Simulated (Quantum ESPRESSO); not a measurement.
# NbW (Cmmm) in Quantum ESPRESSO: a series of runs

One crystal, NbW, is run at these levels: PBE, LDA; tasks: phonons.

Everything below comes from runs of Quantum ESPRESSO 7.5. Logs are shortened: lines on timing, memory, paths and dates and some standing lists are left out, and cuts for length are marked.

## (1) The structure

The structure is orthorhombic, space group Cmmm (No. 65). Conventional cell: a = 3.235 Å, b = 4.547 Å, c = 4.598 Å, α = 90.00°, β = 90.00°, γ = 90.00°. W (site symmetry mmm) is surrounded by 4 W at 2.79 Å and 4 Nb at 2.81 Å. Around Nb (site symmetry mmm) lie 4 Nb at 2.79 Å and 4 W at 2.81 Å.

The cell comes from a database or a generator and needn't be the stable form of this composition.

## (2) Phonons, PBE

File pw.in:

```
&CONTROL
  calculation = 'scf'
  prefix = 'pwscf'
  outdir = './tmp'
  pseudo_dir = './pseudo'
  tprnfor = .true.
  tstress = .true.
  disk_io = 'low'
/
&SYSTEM
  ibrav = 0
  celldm(1) = 8
  nat = 2
  ntyp = 2
  ecutwfc = 70
  nbnd = 21
  occupations = 'smearing'
  smearing = 'mp'
  degauss = 0.00999582
/
&ELECTRONS
  conv_thr = 4d-10
  electron_maxstep = 120
  mixing_beta = 0.5
/
ATOMIC_SPECIES
W    183.8400 74_W_14_2.3_2.5_pbe_n_v1.0.upf
Nb    92.9064 41_Nb_13_1.5_1.7_pbe_n_v1.0.upf
CELL_PARAMETERS alat
  0.3820622885574  -0.5370665091851   0.0000000000000
  0.3820622885574   0.5370665091851   0.0000000000000
  0.0000000000000   0.0000000000000   1.0862369375169
ATOMIC_POSITIONS crystal
W      0.5000000000    0.5000000000    0.5000000000
Nb     0.0000000000    0.0000000000    0.0000000000
K_POINTS automatic
10 10 6 0 0 0
```

File relax.in:

```
&CONTROL
  calculation = 'vc-relax'
  prefix = 'pwscf'
  outdir = './tmp'
  pseudo_dir = './pseudo'
  tprnfor = .true.
  tstress = .true.
  disk_io = 'low'
  nstep = 40
  forc_conv_thr = 0.0001
  etot_conv_thr = 1d-06
/
&SYSTEM
  ibrav = 0
  celldm(1) = 8
  nat = 2
  ntyp = 2
  ecutwfc = 70
  nbnd = 21
  occupations = 'smearing'
  smearing = 'mp'
  degauss = 0.00999582
/
&ELECTRONS
  conv_thr = 4d-10
  electron_maxstep = 120
  mixing_beta = 0.5
/
&IONS
  ion_dynamics = 'bfgs'
/
&CELL
  cell_dynamics = 'bfgs'
  press = 0
  press_conv_thr = 0.2
/
ATOMIC_SPECIES
W    183.8400 74_W_14_2.3_2.5_pbe_n_v1.0.upf
Nb    92.9064 41_Nb_13_1.5_1.7_pbe_n_v1.0.upf
CELL_PARAMETERS alat
  0.3820622885574  -0.5370665091851   0.0000000000000
  0.3820622885574   0.5370665091851   0.0000000000000
  0.0000000000000   0.0000000000000   1.0862369375169
ATOMIC_POSITIONS crystal
W      0.5000000000    0.5000000000    0.5000000000
Nb     0.0000000000    0.0000000000    0.0000000000
K_POINTS automatic
10 10 6 0 0 0
```

File scf2.in:

```
&CONTROL
  calculation = 'scf'
  prefix = 'pwscf'
  outdir = './tmp'
  pseudo_dir = './pseudo'
  tprnfor = .true.
  tstress = .true.
  disk_io = 'low'
/
&SYSTEM
  ibrav = 0
  celldm(1) = 8
  nat = 2
  ntyp = 2
  ecutwfc = 70
  nbnd = 21
  occupations = 'smearing'
  smearing = 'mp'
  degauss = 0.00999582
/
&ELECTRONS
  conv_thr = 1d-13
  electron_maxstep = 120
  mixing_beta = 0.5
  startingpot = 'file'
  startingwfc = 'file'
/
ATOMIC_SPECIES
W    183.8400 74_W_14_2.3_2.5_pbe_n_v1.0.upf
Nb    92.9064 41_Nb_13_1.5_1.7_pbe_n_v1.0.upf
CELL_PARAMETERS alat
  0.3815202584367  -0.5373030639440   0.0000000000000
  0.3815202584367   0.5373030639440   0.0000000000000
  0.0000000000000   0.0000000000000   1.0899582766249
ATOMIC_POSITIONS crystal
W      0.5000000000    0.5000000000    0.5000000000
Nb     0.0000000000    0.0000000000    0.0000000000
K_POINTS automatic
10 10 6 0 0 0
```

File ph.in:

```
phonons of NbW
&INPUTPH
  prefix = 'pwscf'
  outdir = './tmp'
  tr2_ph = 1d-18
  fildyn = 'dyn'
  niter_ph = 90
  alpha_mix(1) = 0.4
/
0.0000000000 0.0000000000 0.0000000000
```

File dynmat.in:

```
&INPUT
  fildyn = 'dyn'
  asr = 'crystal'
  filout = 'dynmat.disp'
  fileig = 'dynmat.eig'
/
```

Potentials or basis: SPMS 1.0 PBE.

Run with:

```bash
$ OMP_NUM_THREADS=1 pw.x -in pw.in > pw.out
$ OMP_NUM_THREADS=1 pw.x -in relax.in > relax.out
$ OMP_NUM_THREADS=1 pw.x -in scf2.in > scf2.out
$ OMP_NUM_THREADS=1 ph.x -in ph.in > ph.out
$ OMP_NUM_THREADS=1 dynmat.x -in dynmat.in > dynmat.out
```

pw.out:

```text
This program is part of the open-source Quantum ESPRESSO suite
     for quantum simulation of materials; please cite
[... 9 lines left out ...]
     --------------------
     sticks:   dense  smooth     PW     G-vecs:    dense   smooth      PW
     Sum         583     583    181                18001    18001    3227

     Using Slab Decomposition

     bravais-lattice index     =            0
     lattice parameter (alat)  =       8.0000  a.u.
     unit-cell volume          =     228.2374 (a.u.)^3
     number of atoms/cell      =            2
     number of atomic types    =            2
     number of electrons       =        27.00
     number of Kohn-Sham states=           21
     kinetic-energy cutoff     =      70.0000  Ry
     charge density cutoff     =     280.0000  Ry
     scf convergence threshold =      4.0E-10
     mixing beta               =       0.5000
     number of iterations used =            8  plain     mixing
     Exchange-correlation= PBE
                           (   1   4   3   4   0   0   0)

     celldm(1)=   8.000000  celldm(2)=   0.000000  celldm(3)=   0.000000
     celldm(4)=   0.000000  celldm(5)=   0.000000  celldm(6)=   0.000000

     crystal axes: (cart. coord. in units of alat)
               a(1) = (   0.382062  -0.537067   0.000000 )
               a(2) = (   0.382062   0.537067   0.000000 )
               a(3) = (   0.000000   0.000000   1.086237 )

     reciprocal axes: (cart. coord. in units 2 pi/alat)
               b(1) = (  1.308687 -0.930983  0.000000 )
               b(2) = (  1.308687  0.930983 -0.000000 )
               b(3) = ( -0.000000  0.000000  0.920609 )

     PseudoPot. # 1 for W  read from file:
     74_W_14_2.3_2.5_pbe_n_v1.0.upf
     Pseudo is Norm-conserving + core correction, Zval = 14.0
     Generated using ONCVPSP code by D. R. Hamann
     Using radial grid of 1408 points,  8 beta functions with:
                l(1) =   0
                l(2) =   0
                l(3) =   1
                l(4) =   1
                l(5) =   2
                l(6) =   2
                l(7) =   3
                l(8) =   3

     PseudoPot. # 2 for Nb read from file:
     41_Nb_13_1.5_1.7_pbe_n_v1.0.upf
     Pseudo is Norm-conserving + core correction, Zval = 13.0
     Generated using ONCVPSP code by D. R. Hamann
     Using radial grid of 1680 points,  6 beta functions with:
                l(1) =   0
                l(2) =   0
                l(3) =   1
                l(4) =   1
                l(5) =   2
                l(6) =   2

     atomic species   valence    mass     pseudopotential
     W                14.00   183.84000     W ( 1.00)
     Nb               13.00    92.90640     Nb( 1.00)

      8 Sym. Ops., with inversion, found

   Cartesian axes

     site n.     atom                  positions (alat units)
         1        W      tau(   1) = (   0.3820623   0.0000000   0.5431185  )
         2        Nb     tau(   2) = (   0.0000000   0.0000000   0.0000000  )

     number of k points=   124  Methfessel-Paxton smearing, width (Ry)=  0.0100

     Number of k-points >= 100: set verbosity='high' to print them.

     Dense  grid:    18001 G-vectors     FFT dimensions: (  30,  30,  48)

     Initial potential from superposition of free atoms

     starting charge      26.9972, renormalised to      27.0000
     Starting wfcs are   20 randomized atomic wfcs +    1 random wfcs

     Self-consistent Calculation

     iteration #  1     ecut=    70.00 Ry     beta= 0.50
     Davidson diagonalization with overlap
     ethr =  1.00E-02,  avg # of iterations =  3.1

     Threshold (ethr) on eigenvalues was too large:
     Diagonalizing with lowered threshold

     Davidson diagonalization with overlap
     ethr =  9.40E-04,  avg # of iterations =  1.0

     total energy              =    -276.78976273 Ry
     estimated scf accuracy    <       0.25898707 Ry

     iteration #  2     ecut=    70.00 Ry     beta= 0.50
     Davidson diagonalization with overlap
     ethr =  9.59E-04,  avg # of iterations =  2.2

     total energy              =    -276.72842747 Ry
     estimated scf accuracy    <       1.19564096 Ry

     iteration #  3     ecut=    70.00 Ry     beta= 0.50
     Davidson diagonalization with overlap
     ethr =  9.59E-04,  avg # of iterations =  1.9

     total energy              =    -276.88481564 Ry
     estimated scf accuracy    <       0.02309716 Ry

     iteration #  4     ecut=    70.00 Ry     beta= 0.50
     Davidson diagonalization with overlap
     ethr =  8.55E-05,  avg # of iterations =  1.4

     total energy              =    -276.88714036 Ry
     estimated scf accuracy    <       0.00053785 Ry

     iteration #  5     ecut=    70.00 Ry     beta= 0.50
     Davidson diagonalization with overlap
     ethr =  1.99E-06,  avg # of iterations =  3.8

     total energy              =    -276.88718597 Ry
     estimated scf accuracy    <       0.00002518 Ry

     iteration #  6     ecut=    70.00 Ry     beta= 0.50
     Davidson diagonalization with overlap
     ethr =  9.32E-08,  avg # of iterations =  1.6

     total energy              =    -276.88718834 Ry
     estimated scf accuracy    <       0.00000169 Ry

     iteration #  7     ecut=    70.00 Ry     beta= 0.50
     Davidson diagonalization with overlap
     ethr =  6.27E-09,  avg # of iterations =  2.0

     total energy              =    -276.88718861 Ry
     estimated scf accuracy    <       0.00000008 Ry

     iteration #  8     ecut=    70.00 Ry     beta= 0.50
     Davidson diagonalization with overlap
     ethr =  3.00E-10,  avg # of iterations =  2.0

     total energy              =    -276.88718862 Ry
     estimated scf accuracy    <          3.7E-09 Ry

     iteration #  9     ecut=    70.00 Ry     beta= 0.50
     Davidson diagonalization with overlap
     ethr =  1.36E-11,  avg # of iterations =  2.0

     End of self-consistent calculation

     Number of k-points >= 100: set verbosity='high' to print the bands.

     the Fermi energy is    19.6466 ev

!    total energy              =    -276.88718863 Ry
     estimated scf accuracy    <          1.5E-10 Ry
     smearing contrib. (-TS)   =       0.00001724 Ry
     internal energy E=F+TS    =    -276.88720586 Ry

     The total energy is F=E-TS. E is the sum of the following terms:
     one-electron contribution =     -33.58495172 Ry
     hartree contribution      =      32.52203154 Ry
     xc contribution           =     -58.64832024 Ry
     ewald contribution        =    -217.17596544 Ry

     convergence has been achieved in   9 iterations

     Forces acting on atoms (cartesian axes, Ry/au):

     atom    1 type  1   force =     0.00000000    0.00000000    0.00000000
     atom    2 type  2   force =     0.00000000    0.00000000    0.00000000

     Total force =     0.000000     Total SCF correction =     0.000000

     Computing stress (Cartesian axis) and pressure

          total   stress  (Ry/bohr**3)                   (kbar)     P=        5.65
   0.00000931   0.00000000   0.00000000            1.37        0.00        0.00
   0.00000000   0.00004322   0.00000000            0.00        6.36        0.00
   0.00000000   0.00000000   0.00006261            0.00        0.00        9.21

=------------------------------------------------------------------------------=
   JOB DONE.
=------------------------------------------------------------------------------=
```

It took 32 min on 1 thread of Arm Neoverse V1, shared host; peak memory 0.14 GiB.

Results:

| Quantity | Value |
| --- | --- |
| Free energy | -3767.2425 eV |
| Relaxed volume | 16.95 Å³/atom |
| Relaxed cell | a = 2.790 Å, b = 2.790 Å, c = 4.614 Å, α = 90.00°, β = 90.00°, γ = 109.25° |
| Space group after relaxing (to 0.05 Å) | Cmmm (No. 65) |
| Pressure after relaxing | 0.0 GPa |
| Band gap on the k mesh | none (metal or under the smearing width) |
| Highest phonon frequency at Γ | 222 cm⁻¹ |

The path:
```csv
step,energy change (eV),largest force (eV/Å),pressure (GPa),volume (Å³)
1,0.0000,0.0000,0.56,33.82
2,-0.0002,0.0000,-0.11,33.92
3,-0.0003,0.0000,-0.08,33.91
4,-0.0003,0.0000,-0.03,33.91
5,-0.0003,0.0000,0.01,33.90
6,-0.0003,0.0000,0.01,33.90
7,-0.0003,0.0000,0.00,33.90
```

Final structure:
```
W Nb
1.0
     1.61513   -2.27463    0.00000
     1.61513    2.27463    0.00000
     0.00000    0.00000    4.61425
W Nb
1 1
Direct
  0.50000 0.50000 0.50000
  0.00000 0.00000 0.00000
```

Levels at points of the mesh, in eV from the Fermi level:
| k point | band 11 | band 12 | band 13 | band 14 | band 15 | band 16 | band 17 | band 18 |
| --- | --- | --- | --- | --- | --- | --- | --- | --- |
| (0.00, 0.00, 0.00) | -2.27 | -0.06 | -0.05 | 0.07 | 1.77 | 2.86 | 3.05 | 3.46 |
| (0.00, 0.00, -0.50) | -1.68 | -0.90 | -0.87 | -0.43 | 2.21 | 2.32 | 2.88 | 3.01 |
| (0.00, -0.50, 0.00) | -2.11 | -1.81 | -0.93 | -0.83 | 2.48 | 3.17 | 3.57 | 4.40 |
| (0.00, -0.50, -0.50) | -2.40 | -2.00 | 1.49 | 2.29 | 3.03 | 3.07 | 3.85 | 4.19 |
| (-0.50, -0.50, 0.00) | -4.27 | -2.15 | 1.92 | 2.99 | 3.83 | 5.60 | 5.76 | 5.77 |
| (-0.50, -0.50, -0.50) | -2.43 | -2.21 | 0.19 | 0.75 | 0.85 | 1.83 | 5.96 | 6.55 |

Phonon frequencies in cm⁻¹ (negative: imaginary):
| q point | frequencies |
| --- | --- |
| (0.000, 0.000, 0.000) | -1 -1 0 166 181 222 |

Optical modes at Γ, degenerate ones joined:
```tsv
cm⁻¹	components	symmetry	active in
166	1	B3u	IR
181	1	B2u	IR
222	1	B1u	IR
```

Caveat: the mesh is thin for the phonons of a metal. The run has no spin-orbit coupling, so splittings on W are missing.

(Part 1 of 2 ends here.)
